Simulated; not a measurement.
# Deforming MnNi

```xyz
2
Lattice="2.9800 0.0000 0.0000 0.0000 2.9800 0.0000 0.0000 0.0000 2.9800" Properties=species:S:1:pos:R:3 pbc="T T T"
Mn    0.0000    0.0000    0.0000
Ni    1.4900    1.4900    1.4900
```

Atom numbers follow the list: Mn1, Ni2.

The cell comes from COD entry 1523523, which wasn't checked; take it as a given geometry.

The magnetic state is the one reached from the start moments; no search over orders was made, so it needn't be the ground state.

Theory: DFT, PBE, all-electron LAPW, scalar-relativistic.

Settings: a Γ-centred 12×12×12 k mesh, Fermi–Dirac smearing of 0.05 eV, basis error target 1 meV/atom, spin-polarised from start moments Mn1 4, Ni2 1.5 μB.

The unchanged cell is at -7.90 GPa.

In a metal, stresses and small energies carry noise from the k mesh.

x, y and z are the Cartesian axes of the cell as listed; fractional coordinates follow a strain, and an engineering shear is twice the off-diagonal strain component.

With this change (equal xy, yz and zx engineering shear strains of +3 %), what becomes of the energy and stress and moment?

Energy change +9 meV/atom; stress change (xx, yy, zz, yz, xz, xy) 0.35, 0.35, 0.35, -2.45, -2.45, -2.45 GPa, compression positive; moment 4.50 → 4.50 μB.

With this change (xy engineering shear strain of +1 %), what becomes of the energy and stress and moment?

Energy change under 1 meV/atom; stress change (xx, yy, zz, yz, xz, xy) 0.01, 0.01, 0.02, 0.00, 0.00, -0.91 GPa, compression positive; moment 4.50 → 4.50 μB.

With atom 2 (Ni) moved by (0.2000, 0.0000, 0.0000) Å: energy change +50 meV/atom; stress change (xx, yy, zz, yz, xz, xy) 0.54, 2.46, 2.46, 0.00, 0.00, 0.00 GPa, compression positive; change of the force on Ni2 (-0.993, 0.000, 0.000) eV/Å; moment 4.50 → 4.47 μB.

What force constant does this one finite step give for Ni2 along its displacement (all its periodic images move with it)?

k = −ΔF·u/|u|² = 4.96 eV/Å², so the force pulls the atom back.

Cost: 4 timed runs behind this (inputs of 2 atoms) took 67 s to 2.8 min of wall time each, on one thread (processor not recorded). The program was a development build.
